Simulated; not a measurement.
An input (plane waves, PAW) for IrO2 that has something wrong with it:

```yaml
crystal:
  lattice:
    - [4.5396330426, 0.0, 0.0]
    - [0.0, 4.5396330426, 0.0]
    - [0.0, 0.0, 3.1744154784]
  atoms:
    - { symbol: Ir, position: [0.0, 0.0, 0.0], spin: 2.0 }
    - { symbol: Ir, position: [0.5, 0.5, 0.5], spin: 1.0 }
    - { symbol: O, position: [0.3079395644, 0.3079395644, 0.0] }
    - { symbol: O, position: [0.1920604356, 0.8079395644, 0.5] }
    - { symbol: O, position: [0.6920604356, 0.6920604356, 0.0] }
    - { symbol: O, position: [0.8079395644, 0.1920604356, 0.5] }
basis:
  ecutwfc: 420
  ecutrho_ratio: 4
kpoints:
  mp_grid: { grid: [6, 6, 8] }
hamiltonian:
  xc: pbe
  hubbard: { sites: [{ species: Ir, l: d, u_eff: 2.0 }] }
scf:
  occupations: { method: gaussian, width: 0.05 }
  max_iter: 75
output:
  forces: true
  stress: true
```

Launched as:
```sh
dft run input.yaml --threads 4 --pin off --max-ram 7168MiB --backend cpu --events-out ev --progress --plain --runs-dir out
```

What is wrong with it?

A moment without spin polarisation. Against the sound input: magnetization: {"spin_polarized": true} → null; crystal.atoms[0].spin: 2.0 (the cap on iterations is only a precaution).

What the program printed:

```
Error: inconsistent input (magnetization.spin_polarized): false but per-atom `spin:`, `per_species`, `initial_magnetization`, `magnetic_field`, or `spin_locking` is set
```

The input was refused before any iteration. Cost: 0.03 s on 4 threads of Arm Neoverse V1 (shared host), peak memory 0.031 GiB. The run before the change (PBE+U (U_eff = 2 eV on Ir 5d), 420 eV, 6×6×8 mesh) gave:

| run | P (GPa) | gap on the mesh (eV) | cell moment (μB) | largest force component (eV/Å) |
| --- | --- | --- | --- | --- |
| sound | 0.0 | metal | 0.00 | 0.003 |

The chain of runs began from a cell as deposited in COD, expanded in volume.
